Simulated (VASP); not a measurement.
Crystal: Zr.

```
Zr
1.0
    -1.81000    1.81000    1.81000
     1.81000   -1.81000    1.81000
     1.81000    1.81000   -1.81000
Zr
1
Direct
  0.00000 0.00000 0.00000
```

This isn't the form of Zr at room conditions, which is hcp.

Base run:

```yaml
Program: VASP 6.6.1
Functional: revTPSS
Potentials_or_basis: VASP PAW PBE potentials, release 64 (Zr_sv)
Cutoff: 520 eV
k_mesh: 10 × 10 × 10
Occupations: fermi-dirac, width 0.05 eV
Spin: no spin polarisation
```

Its results: pressure -5.5 GPa.

Task: The run is repeated on the same cell with these changes: functional from revTPSS to TPSS. What comes out?

Result: Pressure -4.8 GPa.

Caveats: the PAW data sets were made with another functional, which shifts forces and pressure a little.

Wall-clock times: TPSS band structure, 35 s; revTPSS band structure, 39 s. They ran on one MPI rank of Intel Xeon 6975P-C (Granite Rapids). This isn't a like-for-like benchmark. The hosts were shared, so the times are rough.
